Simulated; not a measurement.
input.yaml

```yaml
crystal:
  lattice:
    - [2.8875367879, 0.0, 0.0]
    - [-1.443768394, 2.5006802127, 0.0]
    - [0.0, 0.0, 2.7987243821]
  atoms:
    - { symbol: Cr, position: [0.0, 0.0, 0.0], spin: 1.1 }
    - { symbol: B, position: [0.3333333333, 0.6666666667, 0.5] }
    - { symbol: B, position: [0.6666666667, 0.3333333333, 0.5] }
basis:
  ecutwfc: 420
kpoints:
  mp_grid: { grid: [18, 18, 14] }
hamiltonian:
  xc: pbe
scf:
  occupations: { method: gaussian, width: 0.1 }
output:
  forces: true
  stress: true
  eigenvalues: true
  populations: true
magnetization:
  spin_polarized: true
relax:
  adjacent_minimum: "off"
  f_tol: 0.01
  max_steps: 30
  cell: { stress_tol: 0.1, fix: [volume] }
```

Launched with
```bash
dft run input.yaml --threads 1 --pin off --max-ram 2560MiB --backend cpu --events-out ev --progress --plain --runs-dir out
```

All numbers below come from DFT PBE, scalar-relativistic, plane waves, PAW.

Abridged output (final results; tables in files aren't shown):

```
the starting moments were not kept: the SCF closed with an absolute magnetisation of 6.7e-6 μB, where they sum to 1.1 μB in size (1 site). That is at most 0.1 of that sum. Measured as dr2_m measures the in/out step, that magnetisation stands 4.9e-11 eV from none, at or under the dr2_threshold of 1.2e-10 eV: it is no larger than a step whose dr2_m would equal this threshold.
SCF 5 converged in 8 iterations: F = -3690.303672 eV  dr2 = 5.72e-11
SCF converged after 8 iterations
Magnetization: 0.0000 μB (10.0000 up, 10.0000 down)
Absolute magnetization: 0.0000 μB (∫|ρ↑−ρ↓|, with the PAW one-centre terms)
Spin contamination: 0.0000 ħ² per cell (⟨S²⟩ above its minimum at these occupations)
Per-site moments (μB) at R_I (Å): [(5.92570002e-6, 0.89693680), (3.65725544e-8, 0.69069476), (3.65725544e-8, 0.69069476)]
Free energy (F): -3690.303672 eV
Harris-Foulkes:  -3690.303672 eV  (|F-HF|=5.37e-11)
Internal energy: -3690.293830 eV  (E = F + TS)
E sigma→0 (E₀):  -3690.298751 eV
Entropy (-TS):   -0.009842 eV (-3.281 meV/atom)
Fermi energy:    19.861742 eV
--- Per-component energies (eV) ---
  E_band       = -86.946115
  E_kinetic    = 456.952305
  E_local      = -1338.703886  (includes V_loc(G=0)·N_el)
  E_nonlocal   = 103.073606
  E_hartree    = 600.666976
  E_xc         = -209.527448
  E_vxc        = -261.953101  (∫ρ·V_xc dr)
  E_paw        = -1354.160016  (= ΣΔE_a)
  E_vpaw       = -247.649632  (= ΣTr[D̂ρ^β])
  E_aug_tail   = 0.000296  (compensation charges beyond the density's cutoff)
  E_ewald      = -1948.595664
  E_smearing   = -0.009842  (= −TS)
--- Forces (eV/Å), atoms counted from 1 ---
  atom   1  Cr     0.00000000     0.00000000     0.00000000
  atom   2  B      0.00000000     0.00000000     0.00000000
  atom   3  B      0.00000000     0.00000000     0.00000000
--- Stress (GPa, compression-positive) ---
       38.467585       0.000000       0.000000
        0.000000      38.467585       0.000000
        0.000000       0.000000      38.361386
  P = ⅓ Tr σ = 38.4322 GPa (384.322 kbar)
--- Band table (eV; the first three rows and the last of 592) ---
  k-point 0 ↑: bands = ["-52.5856", "-24.0716", "-23.8240", "-23.8240", "3.6658", "14.6797", "14.6797", "15.6338", "17.6035", "19.4298", "19.4298", "22.7694", "22.7694", "24.4947", "24.4947"]
  k-point 1 ↑: bands = ["-52.5842", "-24.0857", "-23.8226", "-23.8226", "3.7587", "14.7544", "14.7544", "15.2512", "17.8249", "19.2120", "19.2120", "22.6247", "22.6247", "24.8237", "24.8237"]
  k-point 2 ↑: bands = ["-52.5805", "-24.1248", "-23.8188", "-23.8188", "4.0327", "14.3666", "14.9775", "14.9775", "18.2847", "18.7001", "18.7001", "22.2082", "22.2082", "25.6627", "25.6627"]
  k-point 295 ↓: bands = ["-52.5257", "-24.2930", "-23.9589", "-23.9589", "9.4275", "9.4275", "12.3579", "14.3795", "14.3795", "20.2538", "22.2346", "22.2346", "22.6806", "22.6806", "26.0927"]
--- Relaxed structure (4 steps of the walk, 4 accepted, 1 SCFs on fresh bases) ---
  F+E_penalty+E_count = -3690.30367199 eV   max|allowed force component| = 1.542e-16 eV/Å   (the final SCF, on the basis selected at the relaxed cell)
  cell:  # Å, volume = 20.2090 Å³
    - [2.90016586, 0.0, 0.0]
    - [-1.45008293, 2.51161731, 0.0]
    - [0.0, 0.0, 2.77440276]
  atoms:
    - { symbol: Cr, position: [0.0, 0.0, 0.0] }
    - { symbol: B, position: [0.33333333, 0.66666666, 0.5] }
    - { symbol: B, position: [0.66666666, 0.33333333, 0.5] }
--- Löwdin populations: 3 sites ---
  site symbol q [e]    m [muB]
     0     Cr     13.3872     0.0000
     1      B      3.2822     0.0000
     2      B      3.2822     0.0000
  spilling = 0.002423 (of n_electrons = 20.000000)
```

The relaxation met its thresholds.

The run took 46 s on 1 thread of Intel(R) Xeon(R) 6975P-C (Granite Rapids) (shared host), peak memory 0.53 GiB.

Only parallel moments were tried here.